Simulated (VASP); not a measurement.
# Eu2O3 (P-3m1) in VASP: settings compared, part 2 of 3

VASP 6.6.1. The steps go on from the part before.

## Step 3: Single point, PBE, collinear spin, ferromagnetic start

Contents of INCAR:

```
SYSTEM = Eu2O3
  PREC = Accurate
  ENCUT = 520
  EDIFF = 1E-6
  ISMEAR = 0
  SIGMA = 0.014
  LREAL = .FALSE.
  LASPH = .TRUE.
  NELM = 100
  ALGO = Fast
  ISIF = 2
  LWAVE = .FALSE.
  LCHARG = .FALSE.
  ISPIN = 2
  MAGMOM = 7 7 0 0 0
  LORBIT = 11
  LMAXMIX = 6
  GGA = PE
```

Contents of KPOINTS:

```
regular mesh
0
G
  8 8 5
  0 0 0
```

Contents of POSCAR:

```
Eu2O3
1.0
    3.7882997899      0.0000000000      0.0000000000
   -1.8941498949      3.2807638552      0.0000000000
    0.0000000000      0.0000000000      5.8208371100
Eu O
2 3
Direct
    0.3333333333      0.6666666667      0.2424440900
    0.6666666667      0.3333333333      0.7575559100
    0.3333333333      0.6666666667      0.6511035700
    0.6666666667      0.3333333333      0.3488964300
    0.0000000000      0.0000000000      0.0000000000
```

Potentials or basis: VASP PAW PBE potentials, release 64 (Eu, O).

On the command line:

```bash
$ cat potpaw_PBE.64/Eu/POTCAR potpaw_PBE.64/O/POTCAR > POTCAR
$ mpirun -np 1 vasp_std > vasp.out
```

Run time: 12 min. Hardware: 1 thread of Intel Xeon Platinum 8488C (Sapphire Rapids), shared host; peak memory 0.35 GiB.

Results (log left out):

| Property | Result |
| --- | --- |
| Free energy | -52.1344 eV |
| Pressure | 2.0 GPa |
| Largest force | 0.084 eV/Å |
| Band gap on the k mesh | none (metal or under the smearing width) |
| Net moment | 12.00 μB per cell |
| Site moments | Eu +6.05; O -0.14, -0.19 μB |
| Valence electrons inside the program's atomic spheres | Eu 14.62; O 5.03, 4.93 |

Forces on the atoms (eV/Å):
```
Eu   0.000  0.000  0.084
Eu   0.000  0.000 -0.084
O    0.000  0.000 -0.016
O    0.000  0.000  0.016
O    0.000  0.000  0.000
```

Stress tensor (GPa, compression positive):
```
1.66 0.00 0.00
0.00 1.66 0.00
0.00 0.00 2.74
```

Levels at points of the mesh, in eV from the Fermi level:
Spin up:
```tsv
k point	band 30	band 31	band 32	band 33	band 34	band 35
(0.00, 0.00, 0.00)	-0.19	0.01	0.23	0.23	0.31	3.89
(0.50, 0.00, 0.00)	-0.25	-0.16	-0.02	0.10	0.34	3.89
```
Spin down:
| k point | band 18 | band 19 | band 20 | band 21 | band 22 | band 23 |
| --- | --- | --- | --- | --- | --- | --- |
| (0.00, 0.00, 0.00) | -1.48 | -1.48 | -1.14 | 3.55 | 3.93 | 3.93 |
| (0.50, 0.00, 0.00) | -1.73 | -1.64 | -1.41 | 3.41 | 3.82 | 3.95 |

Caveat: spin-orbit coupling is left out, which moves the levels of the heavy elements; without U or exact exchange the f levels are misplaced, which can close gaps and shift moments and volumes. With open d or f shells a metallic result of PBE can be an artefact of self-interaction; +U or a hybrid may open a gap.

## Step 4: Relaxation of cell and atoms, PBE+D3, collinear spin, ferromagnetic start

Contents of INCAR:

```
ALGO = Normal
EDIFF = 1E-6
EDIFFG = -0.01
ENCUT = 600
GGA = PE
IBRION = 2
ISIF = 3
ISMEAR = -1
ISPIN = 2
IVDW = 11
LASPH = True
LCHARG = False
LMAXMIX = 6
LORBIT = 11
LREAL = False
LWAVE = False
MAGMOM = 7 7 0 0 0
NELM = 100
NSW = 40
PREC = Accurate
SIGMA = 0.05
```

Contents of KPOINTS:

```
k-points
0
Gamma
  6 6 4
```

POSCAR is that of step 3.

Potentials or basis: VASP PAW PBE potentials, release 64 (Eu, O).

On the command line:

```bash
$ cat potpaw_PBE.64/Eu/POTCAR potpaw_PBE.64/O/POTCAR > POTCAR
$ mpirun -np 1 vasp_std > vasp.out
```

OUTCAR:

```text
EDIFF = 1E-6
   EDIFFG = -0.01
   ENCUT = 600
   GGA = PE
   IBRION = 2
   ISIF = 3
   ISMEAR = -1
   ISPIN = 2
   IVDW = 11
   LASPH = True
   LORBIT = 11
   LREAL = False
   NELM = 100
   NSW = 40
   PREC = Accurate
 IVDW          = 11

 ion  position               nearest neighbor table
   1  0.333  0.667  0.242-   4 2.27   4 2.27   4 2.27   3 2.38   5 2.60   5 2.60   5 2.60
   2  0.667  0.333  0.758-   3 2.27   3 2.27   3 2.27   4 2.38   5 2.60   5 2.60   5 2.60
   3  0.333  0.667  0.651-   2 2.27   2 2.27   2 2.27   1 2.38
   4  0.667  0.333  0.349-   1 2.27   1 2.27   1 2.27   2 2.38
   5  0.000  0.000  0.000-   1 2.60   2 2.60   1 2.60   2 2.60   2 2.60   1 2.60

  LATTYP: Found a hexagonal cell.
 ALAT       =     3.7882997899
 C/A-ratio  =     1.5365302201

  Lattice vectors:

 A1 = (   3.7882997899,   0.0000000000,   0.0000000000)
 A2 = (  -1.8941498949,   3.2807638552,   0.0000000000)
 A3 = (   0.0000000000,   0.0000000000,   5.8208371100)

Analysis of symmetry for initial positions (statically):
=====================================================================
 Subroutine PRICEL returns:
[... 406 lines left out ...]
--------------------------------------- Ionic step       15  -------------------------------------------

 number of electron      52.0000014 magnetization      12.0000011

 Free energy of the ion-electron system (eV)
  ---------------------------------------------------
  ext. energy  EPLUGINS =         0.00000000
  ---------------------------------------------------
  free energy    TOTEN  =       -52.17787302 eV

  energy without entropy =      -52.11086849  energy(sigma->0) =      -52.14437076

 E-fermi :   2.8359     XC(G=0): -11.1389

 val. band max:        2.8327608438   @ k =   0.1667   0.1667   0.2500
 cond. band min:       2.8373404032   @ k =   0.0000   0.1667   0.2500
 fundamental gap:      0.0045795594
 Fermi energy:         2.8359455833

 spin component 1

 k-point     1 :       0.0000    0.0000    0.0000
  band No.  band energies     occupation
      1     -37.6750      1.00000
      2     -37.5856      1.00000
      3     -17.4272      1.00000
      4     -16.0413      1.00000
      5     -16.0413      1.00000
      6     -15.9060      1.00000
[... 973 lines left out ...]
     37       8.9558      0.00000
     38       8.9558      0.00000
 Fermi energy:         2.8359455833

 spin component 2

 k-point     1 :       0.0000    0.0000    0.0000
  band No.  band energies     occupation
      1     -34.9164      1.00000
      2     -34.7984      1.00000
      3     -16.3027      1.00000
      4     -14.2242      1.00000
      5     -14.0857      1.00000
      6     -14.0808      1.00000
[... 1009 lines left out ...]
  FREE ENERGIE OF THE ION-ELECTRON SYSTEM (eV)
  ---------------------------------------------------
  free  energy   TOTEN  =       -53.0920879720 eV

  energy  without entropy=      -53.0250834506  energy(sigma->0) =      -53.05858571

 reached required accuracy - stopping structural energy minimisation

 total charge

# of ion       s       p       d       f       tot
--------------------------------------------------
    1        2.045   5.759   0.556   6.267  14.627
    2        2.045   5.759   0.556   6.267  14.627
    3        1.566   3.470   0.000   0.000   5.036
    4        1.566   3.470   0.000   0.000   5.036
    5        1.556   3.379   0.000   0.000   4.935
--------------------------------------------------
tot          8.777  21.838   1.112  12.535  44.262

 magnetization (x)

# of ion       s       p       d       f       tot
--------------------------------------------------
    1       -0.010  -0.104   0.073   6.087   6.045
    2       -0.010  -0.104   0.073   6.087   6.045
    3       -0.005  -0.133   0.000   0.000  -0.138
    4       -0.005  -0.133   0.000   0.000  -0.138
    5       -0.004  -0.177   0.000   0.000  -0.180
--------------------------------------------------
tot         -0.033  -0.652   0.145  12.173  11.634
```

It took 31 min on 1 thread of Intel Xeon Platinum 8488C (Sapphire Rapids), shared host; peak memory 0.34 GiB.

Results:

```
Free energy                                           : -53.0921 eV
Relaxed volume                                        : 14.40 Å³/atom
Relaxed cell                                          : a = 3.762 Å, b = 3.762 Å, c = 5.874 Å, α = 90.00°, β = 90.00°, γ = 120.00°
Space group after relaxing (to 0.05 Å)                : P-3m1 (No. 164)
Energy gained by relaxing                             : 1.1 meV/atom
Ionic steps                                           : 15
Pressure after relaxing                               : 0.0 GPa
Band gap on the k mesh                                : none (metal or under the smearing width)
Net moment                                            : 12.00 μB per cell
Site moments                                          : Eu +6.04; O -0.14, -0.18 μB
Valence electrons inside the program's atomic spheres : Eu 14.63; O 5.04, 4.93
Dispersion energy per atom                            : -0.183 eV
```

Forces in eV/Å, atoms in the order of the input:
```
Eu   0.000  0.000  0.001
Eu   0.000  0.000 -0.001
O    0.000  0.000 -0.003
O    0.000  0.000  0.003
O    0.000  0.000  0.000
```

Step by step:
```tsv
step	energy change (eV)	largest force (eV/Å)	pressure (GPa)	volume (Å³)
1	0.0000	0.1099	-1.33	72.34
2	-0.0005	0.0875	1.39	71.09
3	-0.0031	0.0635	-0.03	71.71
4	-0.0031	0.0656	0.30	71.62
5	-0.0031	0.0640	0.29	71.66
6	-0.0031	0.0630	0.24	71.69
7	-0.0041	0.0534	0.16	71.73
8	-0.0056	0.0233	0.14	71.85
9	-0.0056	0.0171	0.21	71.87
10	-0.0056	0.0229	0.19	71.92
11	-0.0056	0.0196	0.19	71.89
12	-0.0056	0.0169	0.18	71.88
13	-0.0056	0.0167	0.17	71.88
14	-0.0055	0.0277	-0.43	72.15
15	-0.0057	0.0029	-0.02	71.98
```

Final structure:
```
Eu O
1.0
     3.76176    0.00000    0.00000
    -1.88088    3.25778    0.00000
     0.00000    0.00000    5.87382
Eu O
2 3
Direct
  0.33333 0.66667 0.24381
  0.66667 0.33333 0.75619
  0.33333 0.66667 0.64838
  0.66667 0.33333 0.35162
  0.00000 0.00000 0.00000
```

Levels at points of the mesh, in eV from the Fermi level:
Spin up:
```csv
k point,band 30,band 31,band 32,band 33,band 34,band 35
"(0.00, 0.00, 0.00)",-0.22,-0.03,0.20,0.20,0.28,3.86
"(0.50, 0.00, 0.00)",-0.27,-0.16,-0.04,0.08,0.30,3.76
"(0.00, 0.00, 0.50)",-0.28,-0.13,0.17,0.17,0.19,4.96
"(0.50, 0.00, 0.50)",-0.35,-0.12,-0.06,-0.02,0.17,4.88
```
Spin down:
```tsv
k point	band 18	band 19	band 20	band 21	band 22	band 23
(0.00, 0.00, 0.00)	-1.53	-1.53	-1.16	3.51	3.93	3.93
(0.50, 0.00, 0.00)	-1.75	-1.67	-1.47	3.38	3.78	3.95
(0.00, 0.00, 0.50)	-2.07	-1.53	-1.53	3.74	3.77	3.93
(0.50, 0.00, 0.50)	-1.93	-1.56	-1.23	3.58	3.69	3.96
```

Caveat: spin-orbit coupling is left out, which moves the levels of the heavy elements; without U or exact exchange the f levels are misplaced, which can close gaps and shift moments and volumes; pairwise dispersion overbinds metals, which lowers pressure and volume. With open d or f shells a metallic result of PBE can be an artefact of self-interaction; +U or a hybrid may open a gap.

## Step 5: Relaxation of cell and atoms, PBE+D3(BJ), collinear spin, ferromagnetic start

Changes to INCAR since step 4:

```diff
@@ -9,3 +9,3 @@
 ISPIN = 2
-IVDW = 11
+IVDW = 12
 LASPH = True
```

KPOINTS is that of step 4.

POSCAR is that of step 4.

On the command line:

```bash
$ cat potpaw_PBE.64/Eu/POTCAR potpaw_PBE.64/O/POTCAR > POTCAR
$ mpirun -np 1 vasp_std > vasp.out
```

Run time: 29 min. Hardware: 1 thread of Intel Xeon Platinum 8488C (Sapphire Rapids), shared host; peak memory 0.33 GiB.

Results (log left out):

```yaml
Free_energy: -53.3910 eV
Relaxed_volume: 14.37 Å³/atom
Relaxed_cell: a = 3.760 Å, b = 3.760 Å, c = 5.865 Å, α = 90.00°, β = 90.00°, γ = 120.00°
Space_group_after_relaxing_to_0.05_Å: P-3m1 (No. 164)
Energy_gained_by_relaxing: 1.2 meV/atom
Ionic_steps: 15
Pressure_after_relaxing: 0.0 GPa
Largest_force_after_relaxing: 0.007 eV/Å
Band_gap_on_the_k_mesh: none (metal or under the smearing width)
Net_moment: 12.00 μB per cell
Site_moments: Eu +6.04; O -0.14, -0.18 μB
Valence_electrons_inside_the_program's_atomic_spheres: Eu 14.63; O 5.04, 4.94
Dispersion_energy_per_atom: -0.243 eV
```

Forces on the atoms (eV/Å):
```
Eu   0.000  0.000 -0.007
Eu   0.000  0.000  0.007
O    0.000  0.000 -0.001
O    0.000  0.000  0.001
O    0.000  0.000  0.000
```

Step by step:
| step | energy change (eV) | largest force (eV/Å) | pressure (GPa) | volume (Å³) |
| --- | --- | --- | --- | --- |
| 1 | 0.0000 | 0.1025 | -1.54 | 72.34 |
| 2 | -0.0003 | 0.0995 | 1.54 | 70.90 |
| 3 | -0.0039 | 0.0605 | -0.05 | 71.63 |
| 4 | -0.0039 | 0.0623 | 0.24 | 71.55 |
| 5 | -0.0039 | 0.0610 | 0.21 | 71.58 |
| 6 | -0.0039 | 0.0601 | 0.18 | 71.60 |
| 7 | -0.0046 | 0.0481 | 0.11 | 71.63 |
| 8 | -0.0058 | 0.0218 | 0.11 | 71.70 |
| 9 | -0.0058 | 0.0256 | 0.15 | 71.73 |
| 10 | -0.0059 | 0.0094 | -0.24 | 71.96 |
| 11 | -0.0059 | 0.0158 | -0.06 | 71.85 |
| 12 | -0.0059 | 0.0187 | -0.06 | 71.84 |
| 13 | -0.0059 | 0.0097 | -0.01 | 71.82 |
| 14 | -0.0059 | 0.0120 | 0.04 | 71.82 |
| 15 | -0.0059 | 0.0072 | 0.01 | 71.83 |

Final structure:
```cif
data_structure
_symmetry_space_group_name_H-M 'P 1'
_symmetry_Int_Tables_number 1
_cell_length_a 3.7604
_cell_length_b 3.7604
_cell_length_c 5.8654
_cell_angle_alpha 90.000
_cell_angle_beta 90.000
_cell_angle_gamma 120.000
_cell_volume 71.83
loop_
_atom_site_label
_atom_site_type_symbol
_atom_site_fract_x
_atom_site_fract_y
_atom_site_fract_z
_atom_site_occupancy
Eu1 Eu 0.33333 0.66667 0.24361 1
Eu2 Eu 0.66667 0.33333 0.75639 1
O1 O 0.33333 0.66667 0.64855 1
O2 O 0.66667 0.33333 0.35145 1
O3 O 0.00000 0.00000 0.00000 1
```

Levels at points of the mesh, in eV from the Fermi level:
Spin up:
| k point | band 29 | band 30 | band 31 | band 32 | band 33 | band 34 | band 35 | band 36 |
| --- | --- | --- | --- | --- | --- | --- | --- | --- |
| (0.00, 0.00, 0.00) | -0.37 | -0.22 | -0.03 | 0.20 | 0.20 | 0.28 | 3.87 | 4.35 |
| (0.50, 0.00, 0.00) | -0.35 | -0.27 | -0.16 | -0.04 | 0.08 | 0.31 | 3.76 | 5.26 |
| (0.00, 0.00, 0.50) | -0.34 | -0.28 | -0.13 | 0.18 | 0.18 | 0.20 | 4.95 | 4.95 |
| (0.50, 0.00, 0.50) | -0.38 | -0.35 | -0.12 | -0.06 | -0.02 | 0.17 | 4.88 | 4.90 |
Spin down:
| k point | band 17 | band 18 | band 19 | band 20 | band 21 | band 22 | band 23 | band 24 |
| --- | --- | --- | --- | --- | --- | --- | --- | --- |
| (0.00, 0.00, 0.00) | -3.11 | -1.54 | -1.54 | -1.17 | 3.51 | 3.92 | 3.92 | 3.95 |
| (0.50, 0.00, 0.00) | -1.90 | -1.76 | -1.68 | -1.47 | 3.38 | 3.78 | 3.94 | 4.03 |
| (0.00, 0.00, 0.50) | -2.18 | -2.08 | -1.54 | -1.54 | 3.74 | 3.77 | 3.92 | 3.92 |
| (0.50, 0.00, 0.50) | -2.24 | -1.94 | -1.57 | -1.24 | 3.58 | 3.69 | 3.96 | 4.03 |

Caveat: spin-orbit coupling is left out, which moves the levels of the heavy elements; without U or exact exchange the f levels are misplaced, which can close gaps and shift moments and volumes; pairwise dispersion overbinds metals, which lowers pressure and volume. With open d or f shells a metallic result of PBE can be an artefact of self-interaction; +U or a hybrid may open a gap.

(Part 2 of 3 ends here.)
